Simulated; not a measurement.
## CoH (Fm-3m): the volume from the results

```
Co H
1.0
     0.00000    1.84296    1.84296
     1.84296    0.00000    1.84296
     1.84296    1.84296    0.00000
Co H
1 1
Direct
  0.00000 0.00000 0.00000
  0.50000 0.50000 0.50000
```

The reference geometry is a structure from the Materials Project; nothing is relaxed.

Settings: PBE, 15×15×15 k mesh, Fermi–Dirac smearing of 0.05 eV. PAW means the program on its default frozen-core files. Site moments are integrated in spheres about the atoms. Start moments (μB): Co1 2.

The cell is scaled evenly, and every run starts from the same moments. Some of the runs:

```
V/V₀  cell moment (μB)  largest site moment (μB)  F − F(V₀) (meV/atom)
 0.8              0.92                      0.88                   283
 0.9              1.07                      1.05                    64
 1.1              1.30                      1.30                    25
```

Question: Another run of the series gave cell moment (μB) = 1.12, largest site moment (μB) = 1.11, F − F(V₀) (meV/atom) = 17. At which V/V₀ was it made?
A. 0.95
B. 0.85
C. 0.72
D. 1.18
E. 1.05

Answer: A. V/V₀ = 0.95.

Question: Another run of the series gave cell moment (μB) = 1.01, largest site moment (μB) = 0.98, F − F(V₀) (meV/atom) = 148. At which V/V₀ was it made?
A. 1.18
B. 1.05
C. 0.95
D. 0.72
E. 0.85

Answer: E. V/V₀ = 0.85.

The whole series:

```csv
V/V₀,cell moment (μB),largest site moment (μB),F − F(V₀) (meV/atom)
0.72,0.80,0.76,648
0.8,0.92,0.88,283
0.85,1.01,0.98,148
0.9,1.07,1.05,64
0.95,1.12,1.11,17
1,1.18,1.17,0
1.05,1.25,1.25,4
1.1,1.30,1.30,25
1.18,1.35,1.37,83
```

Under strong compression frozen cores are worth checking against an all-electron run. The runs typed with the search for lower states off end where their start leads. These are results for the start and cell typed. The real compound can order otherwise, in a larger cell, or not at all, since semilocal functionals at zero temperature often overstate magnetism.

Run times: 9 timed runs behind this (inputs of 2 atoms) took 3.5 to 4.7 s of wall time each (median 3.9 s), on one thread of AMD EPYC 7B13 (Zen 3). Launch command: `dft run input.yaml --threads 1 --pin off --max-ram 3072MiB --backend cpu --events-out ev --progress --plain --runs-dir out`. The hosts were shared, and the program was a development build.
